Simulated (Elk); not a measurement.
# GdCd2 (P6/mmm): Fourier components of the computed spin density

```
CELL_PARAMETERS angstrom
4.96464 0.00000 0.00000
-2.48232 4.29950 0.00000
0.00000 0.00000 3.48080
ATOMIC_POSITIONS crystal
Gd 0.00000 0.00000 0.00000
Cd 0.66667 0.33333 0.50000
Cd 0.33333 0.66667 0.50000
```

The source of the geometry is a structure from the Materials Project; atoms and cell stay fixed.

Settings: LDA, 7×7×9 k mesh, Fermi–Dirac smearing of 0.03 eV. Elk is version 11.2.3 with local patches, all-electron APW+lo. Site moments are integrated in spheres about the atoms. Seed fields start moments on Gd1↑. DFT+U: U = 4.5 eV, J = 0.5 eV on Gd f.

Site moments (μB): Gd1 7.22, Cd2 0.01, Cd3 0.01. Cell moment 7.55 μB.

F_M is the Fourier component of the spin density over the cell (no orbital part, no thermal factor), F_c that of the electron density; indices refer to the reciprocal vectors of the cell shown.

| h k l | equivalent reflections | sin θ/λ (1/Å) | size of F_M (μB/cell) | size of F_c (e/cell) |
| --- | --- | --- | --- | --- |
| 0 0 0 | 1 | 0.000 | 7.545 | 160.00 |
| 0 1 0 | 6 | 0.116 | 6.640 | 14.53 |
| 0 0 -1 | 2 | 0.144 | 6.138 | 28.22 |
| 1 -1 -1 | 12 | 0.185 | 5.583 | 93.20 |
| 1 1 0 | 6 | 0.201 | 5.476 | 129.71 |
| 2 0 0 | 6 | 0.233 | 5.013 | 13.52 |
| 1 -2 1 | 12 | 0.247 | 4.755 | 22.63 |
| 0 2 -1 | 12 | 0.273 | 4.410 | 82.24 |
| 0 0 -2 | 2 | 0.287 | 4.237 | 114.40 |
| -2 -1 0 | 12 | 0.308 | 3.968 | ? |
| 0 -1 2 | 12 | 0.310 | 3.921 | ? |
| 1 2 -1 | 24 | 0.340 | 3.542 | 74.72 |
| -3 3 0 | 6 | 0.349 | 3.440 | 104.51 |
| 2 -1 -2 | 12 | 0.351 | 3.399 | 104.19 |
| -2 0 -2 | 12 | 0.370 | 3.163 | 11.99 |
| -3 3 1 | 12 | 0.377 | 3.074 | 17.60 |
| -2 4 0 | 6 | 0.403 | ? | 96.78 |
| -1 -3 0 | 12 | 0.419 | 2.617 | 11.42 |

Q: Fill in "size of F_c (e/cell)" for the row "0 -1 2".

A: 12.62.

Q: Give the missing entry: row "-2 4 0", column "size of F_M (μB/cell)".

A: 2.801.

Q: What belongs in the row "-2 -1 0", column "size of F_c (e/cell)"?

A: 12.65.

Q: One atom carries nearly all of the moment. What form factor |F_M|/|F_M(000)| does (1 1 0) give?

A: 0.73 at sin θ/λ = 0.201 1/Å.

Elk makes no search for lower states. Spin–orbit coupling is left out although heavy atoms are present. With open f shells a run can end in a state that isn't the lowest. None of this fixes the real material's magnetic order: only patterns that fit the cell were computed, at zero temperature, with a functional that can overstate moments.

The Elk run behind this (3 atoms in its input) needed 2.3 min of wall time on 2 threads of Intel Xeon 6975P-C (Granite Rapids). Command: `OMP_NUM_THREADS=2 elk`. The host was shared, so the time is rough.
